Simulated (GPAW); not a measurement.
# ScS (Fm-3m) in GPAW: settings compared, part 2 of 2

GPAW 26.7.0.

### 4 One-shot levels on a semilocal density, PBE

run.py

```python
import numpy as np
import spglib
from ase import Atoms
from ase.dft.bandgap import bandgap
from ase.io import read, write
from ase.units import GPa
from gpaw import GPAW, PW
from gpaw.hybrids import NonSelfConsistentHybridXCCalculator
from gpaw.hybrids.energy import non_self_consistent_energy

atoms = read('ScS.cif')
cell, positions, numbers = spglib.find_primitive(
    (atoms.cell[:], atoms.get_scaled_positions(), atoms.numbers), symprec=1e-4)
atoms = Atoms(numbers, cell=cell, scaled_positions=positions, pbc=True)

calc = GPAW(mode=PW(500),
            xc='PBE',
            kpts={'size': (6, 6, 6), 'gamma': True},
            occupations={'name': 'fermi-dirac', 'width': 0.05},
            nbands=21,
            convergence={'density': 1e-05, 'energy': 1e-05, 'bands': 17, 'eigenstates': 1e-07},
            maxiter=150,
            txt='gpaw.txt')
atoms.calc = calc
energy = atoms.get_potential_energy()
forces = atoms.get_forces()
stress = atoms.get_stress()
calc.write('gs.gpw')
write('result.traj', atoms)
print(f'Energy: {energy:.6f} eV')
print('Forces (eV/A):')
print(forces.round(4))
print('Stress (GPa):', (stress / GPa).round(3))
print('Fermi level:', round(calc.get_fermi_level(), 4), 'eV')
print(f'Gap: {bandgap(calc)[0]:.4f} eV, direct: {bandgap(calc, direct=True)[0]:.4f} eV')

for xc in ['HSE06', 'B3LYP', 'PBE0']:
    e = non_self_consistent_energy(calc, xc).sum()
    print(f'{xc} energy on these orbitals: {e:.6f} eV')
    nsc = NonSelfConsistentHybridXCCalculator.from_dft_calculation(
        calc.dft, xc, log=f'levels-{xc}.txt')
    dft_skn, hyb_skn = nsc.calculate(calc.dft.ibzwfs, 0, 17)
    np.savetxt(f'levels-{xc}.dat', hyb_skn.reshape((-1, hyb_skn.shape[-1])), fmt='%.4f')
```

ScS.cif

```cif
data_ScS
_cell_length_a 5.16600000
_cell_length_b 5.16600000
_cell_length_c 5.16600000
_cell_angle_alpha 90.00000000
_cell_angle_beta 90.00000000
_cell_angle_gamma 90.00000000
_space_group_name_H-M_alt 'Fm-3m'
_space_group_name_Hall '-F 4 2 3'
_space_group_IT_number 225
loop_
_space_group_symop_operation_xyz
'x,y,z'
'-x,-y,-z'
'-y,x,z'
'y,-x,-z'
'-x,-y,z'
'x,y,-z'
'y,-x,z'
'-y,x,-z'
'x,-y,-z'
'-x,y,z'
'-y,-x,-z'
'y,x,z'
'-x,y,-z'
'x,-y,z'
'y,x,-z'
'-y,-x,z'
'z,x,y'
'-z,-x,-y'
'z,-y,x'
'-z,y,-x'
'z,-x,-y'
'-z,x,y'
'z,y,-x'
'-z,-y,x'
'-z,x,-y'
'z,-x,y'
'-z,-y,-x'
'z,y,x'
'-z,-x,y'
'z,x,-y'
'-z,y,x'
'z,-y,-x'
'y,z,x'
'-y,-z,-x'
'x,z,-y'
'-x,-z,y'
'-y,z,-x'
'y,-z,x'
'-x,z,y'
'x,-z,-y'
'-y,-z,x'
'y,z,-x'
'-x,-z,-y'
'x,z,y'
'y,-z,-x'
'-y,z,x'
'x,-z,y'
'-x,z,-y'
'x,y+1/2,z+1/2'
'-x,-y+1/2,-z+1/2'
'-y,x+1/2,z+1/2'
'y,-x+1/2,-z+1/2'
[... 63 lines left out ...]
'-z+1/2,y,-x+1/2'
'z+1/2,-x,-y+1/2'
'-z+1/2,x,y+1/2'
'z+1/2,y,-x+1/2'
'-z+1/2,-y,x+1/2'
'-z+1/2,x,-y+1/2'
'z+1/2,-x,y+1/2'
'-z+1/2,-y,-x+1/2'
'z+1/2,y,x+1/2'
'-z+1/2,-x,y+1/2'
'z+1/2,x,-y+1/2'
'-z+1/2,y,x+1/2'
'z+1/2,-y,-x+1/2'
'y+1/2,z,x+1/2'
'-y+1/2,-z,-x+1/2'
'x+1/2,z,-y+1/2'
'-x+1/2,-z,y+1/2'
'-y+1/2,z,-x+1/2'
'y+1/2,-z,x+1/2'
'-x+1/2,z,y+1/2'
'x+1/2,-z,-y+1/2'
'-y+1/2,-z,x+1/2'
'y+1/2,z,-x+1/2'
'-x+1/2,-z,-y+1/2'
'x+1/2,z,y+1/2'
'y+1/2,-z,-x+1/2'
'-y+1/2,z,x+1/2'
'x+1/2,-z,y+1/2'
'-x+1/2,z,-y+1/2'
'x+1/2,y+1/2,z'
'-x+1/2,-y+1/2,-z'
'-y+1/2,x+1/2,z'
'y+1/2,-x+1/2,-z'
'-x+1/2,-y+1/2,z'
'x+1/2,y+1/2,-z'
'y+1/2,-x+1/2,z'
'-y+1/2,x+1/2,-z'
'x+1/2,-y+1/2,-z'
'-x+1/2,y+1/2,z'
'-y+1/2,-x+1/2,-z'
'y+1/2,x+1/2,z'
'-x+1/2,y+1/2,-z'
'x+1/2,-y+1/2,z'
'y+1/2,x+1/2,-z'
'-y+1/2,-x+1/2,z'
'z+1/2,x+1/2,y'
'-z+1/2,-x+1/2,-y'
'z+1/2,-y+1/2,x'
'-z+1/2,y+1/2,-x'
'z+1/2,-x+1/2,-y'
'-z+1/2,x+1/2,y'
'z+1/2,y+1/2,-x'
'-z+1/2,-y+1/2,x'
'-z+1/2,x+1/2,-y'
'z+1/2,-x+1/2,y'
'-z+1/2,-y+1/2,-x'
'z+1/2,y+1/2,x'
'-z+1/2,-x+1/2,y'
'z+1/2,x+1/2,-y'
'-z+1/2,y+1/2,x'
'z+1/2,-y+1/2,-x'
'y+1/2,z+1/2,x'
'-y+1/2,-z+1/2,-x'
'x+1/2,z+1/2,-y'
'-x+1/2,-z+1/2,y'
'-y+1/2,z+1/2,-x'
'y+1/2,-z+1/2,x'
'-x+1/2,z+1/2,y'
'x+1/2,-z+1/2,-y'
'-y+1/2,-z+1/2,x'
'y+1/2,z+1/2,-x'
'-x+1/2,-z+1/2,-y'
'x+1/2,z+1/2,y'
'y+1/2,-z+1/2,-x'
'-y+1/2,z+1/2,x'
'x+1/2,-z+1/2,y'
'-x+1/2,z+1/2,-y'
loop_
_atom_site_label
_atom_site_type_symbol
_atom_site_symmetry_multiplicity
_atom_site_Wyckoff_symbol
_atom_site_fract_x
_atom_site_fract_y
_atom_site_fract_z
_atom_site_occupancy
Sc1 Sc 4 b 0.5000000000 0.0000000000 0.0000000000 1
S1 S 4 a 0.0000000000 0.0000000000 0.0000000000 1
```

Potentials or basis: GPAW PAW data sets (gpaw-data 1.2.1), pw.

Started as:

```bash
$ OMP_NUM_THREADS=1 python run.py
```

gpaw.txt:

```text
__  _  _
 | _ |_)|_||  |
 |__||  | ||/\| - 26.7.0

Input parameters:
  mode=PW(ecut=500.0),
  convergence={'density': 1e-05, 'energy': 1e-05, 'bands': 17, 'eigenstates': 1e-07},
  kpts=MonkhorstPack(size=(6, 6, 6), gamma=True),
  maxiter=150,
  nbands=21,
  occupations=Occupations(name='fermi-dirac', width=0.05),
  xc=XC(name='PBE')

Diagonalizing LCAO Hamiltonian
Converting LCAO to pw mode

               Sc

       S

Atoms  # Å, Bohr magnetons
|   | symbol |        x |        y |        z |    initial magnetic moments |
|---|--------|----------|----------|----------|-----------------------------|
| 0 |     Sc | 2.583000 | 2.583000 | 2.583000 | ( 0.0000,  0.0000,  0.0000) |
| 1 |      S | 0.000000 | 0.000000 | 0.000000 | ( 0.0000,  0.0000,  0.0000) |

Unit cell  # Å
| periodic |        x |        y |        z |  lengths |    angles |
|----------|----------|----------|----------|----------|-----------|
|      yes | 0.000000 | 2.583000 | 2.583000 | 3.652914 | 60.000000 |
|      yes | 2.583000 | 0.000000 | 2.583000 | 3.652914 | 60.000000 |
|      yes | 2.583000 | 2.583000 | 0.000000 | 3.652914 | 60.000000 |

Number of symmetries: 48
Symmetry operations  # r_c * U_cc + t_c -> r_c
|    | kind |            matrix            |
|----|------|------------------------------|
|  0 |  σ   |  1, 0, 0,  1, 0,-1,  1,-1, 0 |
|  1 |  C2  |  1, 0, 0,  1,-1, 0,  1, 0,-1 |
|  2 |  E   |  1, 0, 0,  0, 1, 0,  0, 0, 1 |
|  3 |  σ   |  1, 0, 0,  0, 0, 1,  0, 1, 0 |
|  4 |  C4  |  1, 0,-1,  1, 0, 0,  1,-1, 0 |
|  5 |  S6  |  1, 0,-1,  1,-1, 0,  1, 0, 0 |
|  6 |  σ   |  1, 0,-1,  0, 1,-1,  0, 0,-1 |
|  7 |  C3  |  1, 0,-1,  0, 0,-1,  0, 1,-1 |
|  8 |  S6  |  1,-1, 0,  1, 0, 0,  1, 0,-1 |
|  9 |  C4  |  1,-1, 0,  1, 0,-1,  1, 0, 0 |
[... 168 lines left out ...]
maximum number of iterations: 150

SCF iterations
|iter     | |      energy | eigst |  dens |
|---------|-|-------------|-------|-------|
|iter:   1| |  -12.658447 | +1.71 |       |
|iter:   2| |  -12.633199 | +0.17 | -1.32 |
|iter:   3| |  -12.546356 | -0.95 | -1.36 |
|iter:   4| |  -12.552097 | -2.54 | -1.83 |
|iter:   5| |  -12.554261 | -3.03 | -2.14 |
|iter:   6| |  -12.554271 | -5.12 | -3.53 |
|iter:   7| |  -12.554272c| -6.11 | -4.06 |
|iter:   8| |  -12.554272c| -7.16c| -4.98 |
|iter:   9| |  -12.554272c| -7.86c| -5.71c|

Converged in 9 steps
Energy contributions relative to reference atoms: (reference = -31646.503018)

Energy contributions:
  Kinetic:           9.839608
  Coulomb:          -9.045850
  Zero:              0.193089
  External:          0.000000
  Xc:              -13.537545
  Entropy:          -0.007147
  Spinorbit:         0.000000
  ----------------------------
  Free energy:     -12.557845
  Extrapolated:    -12.554272

dipole moment: (-16.526106, -16.526106, -16.526106)  # |e|*Ang

Fermi level: 9.555
Eigenvalues  # (at kpt = [0.000, 0.000, 0.000])
| band index |      eig [eV] | occ [0-2] |
|------------|---------------|-----------|
|          0 |       -40.817 |     2.000 |
|        ... |               |           |
|          3 |       -19.426 |     2.000 |
|          4 |        -6.099 |     2.000 |
|          5 |         6.513 |     2.000 |
|          6 |         6.513 |     2.000 |
|          7 |         6.513 |     2.000 |
|          8 |         9.191 |     1.999 |
[... 8 lines left out ...]
|         17 |        19.791 |     0.000 |
|         18 |        23.281 |     0.000 |
|        ... |               |           |
|         20 |        25.198 |     0.000 |

No gap
No difference between direct/indirect transitions

Forces  # eV/Ang
|        x |        y |       z |
|----------|----------|---------|
|  0.00000 | -0.00000 | 0.00000 |  # Sc   0
| -0.00000 |  0.00000 | 0.00000 |  # S    1

Stress tensor  # eV/Ang^3
|         x |         y |         z |
|-----------|-----------|-----------|
| -0.017344 |  0.000000 |  0.000000 |
|  0.000000 | -0.017344 | -0.000000 |
|  0.000000 | -0.000000 | -0.017344 |

# Writing to gs.gpw (mode='')
```

levels-HSE06.txt:

```text
IBZ(<points: 16, symmetries: 48>)
Occupied bands: 13
Calculating eigenvalues:
  k-points: 16
  Bands: 0-16 (inclusive)
HSE06-eigenvalue shifts:
  min: -3.763 eV
  ave: -0.342 eV
  max: 1.532 eV
```

Results:

```yaml
Free_energy: -12.5578 eV
Pressure: 2.8 GPa
Band_gap_on_the_k_mesh: none (metal or under the smearing width)
```

Levels at points of the mesh, in eV from the Fermi level:
```csv
k point,band 5,band 6,band 7,band 8,band 9,band 10,band 11,band 12
"(0.00, 0.00, 0.00)",-15.65,-3.04,-3.04,-3.04,-0.36,-0.36,-0.36,0.14
"(0.50, 0.50, 0.00)",-14.50,-6.47,-4.29,-4.29,-2.26,1.01,2.27,2.27
"(0.50, 0.50, 0.50)",-14.23,-7.60,-5.06,-5.06,1.73,1.73,1.99,2.30
```

Caveat: the k mesh is coarse; the cutoff is short for stress and forces, so pressures can be off by a GPa or more; one-shot exact exchange on a metal's smeared states is rough.

### 5 Band structure, LDA

run.py

```python
from ase.dft.bandgap import bandgap
from ase.io import read, write
from ase.units import GPa
from gpaw import GPAW, PW

atoms = read('ScS.xyz')

calc = GPAW(mode=PW(600),
            xc='LDA',
            kpts={'size': (7, 7, 7), 'gamma': True},
            occupations={'name': 'fermi-dirac', 'width': 0.05},
            nbands=19,
            convergence={'density': 1e-05, 'energy': 1e-05},
            maxiter=150,
            txt='gpaw.txt')
atoms.calc = calc
energy = atoms.get_potential_energy()
forces = atoms.get_forces()
stress = atoms.get_stress()
calc.write('gs.gpw')
write('result.traj', atoms)
print(f'Energy: {energy:.6f} eV')
print('Forces (eV/A):')
print(forces.round(4))
print('Stress (GPa):', (stress / GPa).round(3))
print('Fermi level:', round(calc.get_fermi_level(), 4), 'eV')
print(f'Gap: {bandgap(calc)[0]:.4f} eV, direct: {bandgap(calc, direct=True)[0]:.4f} eV')

path = atoms.cell.bandpath('GXWKGLUWLK,UX', npoints=100, eps=1e-4)
bs_calc = calc.fixed_density(kpts=path, symmetry='off', nbands=29,
                             convergence={'bands': 'CBM+6.0', 'eigenstates': 1e-6}, txt='bands.txt')
bs = bs_calc.band_structure()
bs.write('bs.json')
print(f'Gap on the path: {bandgap(bs_calc)[0]:.4f} eV')
```

ScS.xyz

```xyz
2
Lattice="0.0000000000 2.5830000000 2.5830000000 2.5830000000 0.0000000000 2.5830000000 2.5830000000 2.5830000000 0.0000000000" Properties=species:S:1:pos:R:3 pbc="T T T"
Sc     2.5830000000      2.5830000000      2.5830000000
S      0.0000000000      0.0000000000      0.0000000000
```

Potentials or basis: the program's PAW data sets (release 1.2.1) made for this functional, pw.

Started as:

```bash
$ OMP_NUM_THREADS=1 python run.py
```

The run converged. Its results:

```
Free energy             : -14.0413 eV
Pressure                : -4.4 GPa
Band gap along the path : none (metal or under the smearing width)
```

Levels at the corners of the path, in eV from the Fermi level:
| point | band 5 | band 6 | band 7 | band 8 | band 9 | band 10 | band 11 | band 12 |
| --- | --- | --- | --- | --- | --- | --- | --- | --- |
| Γ | -15.52 | -2.94 | -2.94 | -2.94 | -0.38 | -0.38 | -0.38 | 0.13 |
| X | -14.36 | -6.37 | -4.19 | -4.19 | -2.28 | 1.00 | 2.27 | 2.27 |
| W | -14.15 | -5.75 | -5.75 | -5.41 | 0.75 | 0.75 | 1.89 | 2.27 |
| K | -14.18 | -6.08 | -5.88 | -4.66 | -0.54 | 1.92 | 2.11 | 2.38 |
| Γ | -15.52 | -2.94 | -2.94 | -2.94 | -0.38 | -0.38 | -0.38 | 0.13 |
| L | -14.06 | -7.54 | -5.00 | -5.00 | 1.72 | 1.72 | 1.99 | 2.32 |
| U | -14.18 | -6.08 | -5.88 | -4.66 | -0.54 | 1.92 | 2.11 | 2.38 |
| W | -14.15 | -5.75 | -5.75 | -5.41 | 0.75 | 0.75 | 1.89 | 2.27 |
| L | -14.06 | -7.54 | -5.00 | -5.00 | 1.72 | 1.72 | 1.99 | 2.32 |
| K | -14.18 | -6.08 | -5.88 | -4.66 | -0.54 | 1.92 | 2.11 | 2.38 |
| U | -14.18 | -6.08 | -5.88 | -4.66 | -0.54 | 1.92 | 2.11 | 2.38 |
| X | -14.36 | -6.37 | -4.19 | -4.19 | -2.28 | 1.00 | 2.27 | 2.27 |

### 6 Summary

```tsv
task	level	potentials or basis	k mesh	cutoff (eV)	band path	band points	hybrids on these orbitals	pressure (GPa)
band structure	r2SCAN	GPAW PAW data sets (gpaw-data 1.2.1), pw	7 × 7 × 7	600	GXWKGLUWLK,UX	80	-	3.0
equation of state	PBE+D3	GPAW PAW data sets (gpaw-data 1.2.1), pw	7 × 7 × 7	600	-	-	-	-
one-shot levels on a semilocal density	PBE	GPAW PAW data sets (gpaw-data 1.2.1), pw	6 × 6 × 6	500	-	-	["HSE06", "B3LYP", "PBE0"]	2.8
band structure	LDA	the program's PAW data sets (release 1.2.1) made for this functional, pw	7 × 7 × 7	600	GXWKGLUWLK,UX	100	-	-4.4
```

Alike in all rows: no spin polarisation; cell as given; smearing fermi-dirac 0.05 eV.

Caveats: the PAW data sets were made with another functional, which shifts forces and pressure a little (some runs); the cutoff is short for stress and forces, so pressures can be off by a GPa or more (some runs); one-shot exact exchange on a metal's smeared states is rough (some runs).

Total energies depend on the potentials used, so only differences within one code and one set of settings carry meaning.
